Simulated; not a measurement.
# NaTaO₃: ²³Na NMR of the central transition

Cell: a Materials Project structure (computed, not necessarily an observed phase), atoms as given.

Space group Cmcm (No. 63); a = 7.7255, b = 7.8077, c = 7.8203 Å.

| site | Wyckoff | site symmetry | x | y | z |
| --- | --- | --- | --- | --- | --- |
| Na1 | 4c | m2m | 0.5000 | 0.5118 | 0.2500 |
| Na3 | 4c | m2m | 0.5000 | 0.0024 | 0.2500 |
| Ta | 8d | -1 | 0.2500 | 0.7500 | 0.5000 |
| O9 | 8g | ..m | 0.7084 | 0.7435 | 0.2500 |
| O13 | 8f | m.. | 0.5000 | 0.2916 | 0.0404 |
| O17 | 8e | 2.. | 0.2935 | 0.0000 | 0.5000 |

One atom of each set is listed; the run and its k-mesh use a cell of 20 atoms with edges of 5.49, 5.49, 7.82 Å.

Computed with an electronic-structure code: DFT, r2SCAN, plane waves and PAW, scalar-relativistic, 500 eV cutoff, Γ-centred 4×4×3 k-points, Fermi–Dirac smearing 0.02 eV.

²³Na has I = 3/2 and Q = 104.0 mb (Pyykkö 2018); at 11.7 T its Larmor frequency is ν₀ = 131.8 MHz. Only the quadrupole interaction is simulated: positions count from each site's isotropic chemical shift, and J coupling is left out, as are shift anisotropy and dipolar coupling, which fast spinning averages.

Simulated pattern of one Na site (fast magic-angle spinning, Gaussian broadening 0.2 kHz):

```tsv
offset (kHz)	height
-3.990	0
-3.882	1
-3.774	4
-3.666	8
-3.558	9
-3.450	13
-3.343	18
-3.235	21
-3.127	22
-3.019	23
-2.911	24
-2.803	25
-2.695	27
-2.587	28
-2.479	30
-2.371	32
-2.263	36
-2.155	50
-2.047	81
-1.939	100
-1.831	92
-1.724	87
-1.616	91
-1.508	88
-1.400	74
-1.292	63
-1.184	56
-1.076	51
-0.968	47
-0.860	44
-0.752	41
-0.644	39
-0.536	37
-0.428	36
-0.320	34
-0.212	32
-0.105	26
0.003	12
0.111	2
0.219	0
```

**Question.** Which |C_Q| and η does the pattern imply?

**Answer.** The pattern spans 3.75 kHz before broadening and its centre of gravity is at -1.65 kHz, which fixes P_Q; the places of the horns and steps fix η. That gives P_Q = 2.95 MHz, |C_Q| = 2.69 MHz and η = 0.78, the values that the calculation gives site Na1 (4 O at 2.38–2.42 Å; also 8 O at 2.74–3.08 Å). The other sites have |C_Q| = 1.40 MHz. The sign of C_Q can't be read from the pattern.

Hardware: 1 thread of Arm Neoverse V1 (aarch64; 8 cores open to the job, memory cap 3.0 GiB, no GPU), a shared host with a load of 0.3 a core. Wall time 71 s, CPU time 72 s, peak memory 1.1 GiB.
